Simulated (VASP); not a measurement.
Wanted: the native input for a VASP 6.6.1 run.

* Task: single point
* Functional: PBE
* Potentials or basis: VASP PAW PBE potentials, release 64 (Cs_sv, I)
* Cutoff: 500 eV
* k mesh: 6 × 6 × 6
* Occupations: gaussian, width 0.02 eV
* Spin: no spin polarisation
* Further INCAR settings: ALGO = Normal; EDIFF = 1e-06; NBANDS = 15

The structure of CsI lies in POSCAR:

```
CsI
1.0
    0.0000000000      3.9050812520      3.9050812520
    3.9050812520      0.0000000000      3.9050812520
    3.9050812520      3.9050812520      0.0000000000
Cs I
1 1
Direct
    0.0000000000      0.0000000000      0.0000000000
    0.5000000000      0.5000000000      0.5000000000
```

The cell comes from a database or a generator and needn't be the stable form of this composition.

One way to write it, as run:

INCAR

```
PREC = Accurate ; ENCUT = 500
EDIFF = 1E-6 ; ISMEAR = 0
SIGMA = 0.02 ; LREAL = False
LASPH = True ; NELM = 100
ALGO = Normal ; ISIF = 2
LWAVE = False ; LCHARG = False
GGA = PE ; NBANDS = 15
```

KPOINTS

```
regular mesh
0
Gamma
  6 6 6
```

Potentials or basis: VASP PAW PBE potentials, release 64 (Cs_sv, I).

Launch:

```bash
$ cat potpaw_PBE.64/Cs_sv/POTCAR potpaw_PBE.64/I/POTCAR > POTCAR
$ mpirun -np 1 vasp_std > vasp.out
```

It gave:

| Quantity | Value |
| --- | --- |
| Pressure | 0.2 GPa |
| Band gap on the k mesh | 3.90 eV, direct |

Caveat: spin-orbit coupling is left out, which moves the levels of the heavy elements.

Wall time 43 s on 1 thread of Intel(R) Xeon(R) Platinum 8375C CPU @ 2.90GHz (Ice Lake) (shared host), peak memory 0.24 GiB.
